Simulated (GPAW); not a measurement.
A run of GPAW 26.7.0 is set up as follows.

Contents of run.py:

```python
from ase import Atoms
from ase.filters import FrechetCellFilter
from ase.io import write
from ase.optimize import BFGS
from ase.units import GPa
from gpaw import GPAW, PW, setup_paths

setup_paths.insert(0, '.')

atoms = Atoms(['Ni', 'O'],
              cell=[[0.0, 2.0859016414, 2.0859016414],
                    [2.0859016414, 0.0, 2.0859016414],
                    [2.0859016414, 2.0859016414, 0.0]],
              scaled_positions=[[0.0, 0.0, 0.0],
                                [0.5, 0.5, 0.5]],
              pbc=True)
atoms.set_initial_magnetic_moments([1.0, 0.0])

calc = GPAW(mode=PW(800),
            xc='PBEsol',
            kpts={'size': (9, 9, 9), 'gamma': True},
            occupations={'name': 'fermi-dirac', 'width': 0.05},
            nbands=22,
            convergence={'density': 1e-05, 'forces': 0.0001},
            maxiter=150,
            txt='gpaw.txt')
atoms.calc = calc
opt = BFGS(FrechetCellFilter(atoms, scalar_pressure=2 * GPa), trajectory='relax.traj', logfile='-')
done = opt.run(fmax=0.02, steps=60)
calc.write('gs.gpw')
write('result.traj', atoms)
print('Converged:', done)
print('Cell:', atoms.cell.cellpar().round(4))
print('Volume:', round(atoms.get_volume(), 4))
print(atoms.get_scaled_positions().round(5))
```

Potentials or basis: PAW data sets generated in the run's folder for this functional, pw.

Run with:

```sh
$ gpaw-setup -f PBEsol Ni O
$ OMP_NUM_THREADS=1 python run.py
```

(1) Estimate the net moment.

(2) Estimate the relaxed volume.

(3) What does it give for the site moments?

(4) What does it give for the relaxed cell?

Answers

(1) 1.06 μB per cell.

(2) 8.79 Å³/atom.

(3) Ni +0.91; O +0.11 μB.

(4) a = 2.918 Å, b = 2.918 Å, c = 2.918 Å, α = 60.00°, β = 60.00°, γ = 60.00°.

Caveat: each step starts from the last one's moments, so a moment once lost doesn't come back; the stock nickel data set gives pressures a few GPa off other programs; the real-space grid changes only in steps as the cell moves; a cell with one magnetic atom can't hold antiferromagnetic order, which such compounds often take.

Time and hardware: the PBEsol cell relaxation behind this (2 atoms in its input) needed 2.2 min on one thread of Arm Neoverse V1. The host was shared with other jobs, which can slow a run.
